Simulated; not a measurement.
## MnPt3: computed properties

Theory: DFT PBE, scalar-relativistic, plane waves, PAW.

Settings: cutoff 420 eV, Γ-centred mesh 12×12×12 on the computed 4-atom cell, Gaussian smearing of 0.10 eV; collinear spin from starting moments 4.18 0.16 0.16 0.16 μB.

The structure is relaxed at this level of theory with its symmetry kept. Whether it is the stable form of this composition wasn't checked.

```cif
data_structure
_symmetry_space_group_name_H-M 'Pm-3m'
_symmetry_Int_Tables_number 221
_cell_length_a 3.9267
_cell_length_b 3.9267
_cell_length_c 3.9267
_cell_angle_alpha 90.000
_cell_angle_beta 90.000
_cell_angle_gamma 90.000
_cell_volume 60.54
loop_
_atom_site_label
_atom_site_type_symbol
_atom_site_symmetry_multiplicity
_atom_site_Wyckoff_symbol
_atom_site_fract_x
_atom_site_fract_y
_atom_site_fract_z
_atom_site_occupancy
Mn1 Mn 1 a 0.00000 0.00000 0.00000 1
Pt1 Pt 3 c 0.00000 0.50000 0.50000 1
```

```json
{
  "Space group": "Pm-3m (No. 221)",
  "Volume per atom": "15.14 Å³",
  "Formation energy from the elements' standard states (uncorrected)": "-0.340 eV/atom",
  "Kohn–Sham band gap": "none (metal)",
  "Density of states at the Fermi level": "3.32 states/eV per cell",
  "Löwdin character within 0.5 eV of the Fermi level": "Pt 5d 75 %, Mn 3d 16 %",
  "Bulk modulus": "217 GPa",
  "Its pressure derivative": "5.4",
  "Bader charges (e)": "Mn (1 in the cell) 1.01, Pt (3 in the cell) -0.34",
  "Total moment": "4.23 μB per cell",
  "Site moments (μB; atoms counted from 1 over the whole cell)": "Mn (atom 1) 3.80, Pt (atom 2) 0.15, Pt (atom 3) 0.15, Pt (atom 4) 0.15"
}
```

Spin-orbit coupling is left out, which matters for the bands of heavy elements.

Only this magnetic start was tried.

Timing: 11 of the runs behind this took 4.2 s to 2.5 min of wall time each (median 39 s), on 1 to 10 threads of Arm Neoverse V2 or Intel Xeon Platinum 8259CL (Skylake/Cascade Lake), where recorded. Among them: PBE single point (7 runs), 33 to 42 s each on one thread; PBE cell relaxation, 2.5 min on one thread. The times give a sense of scale, and aren't a controlled comparison. Some hosts were shared, and the program was a development build.
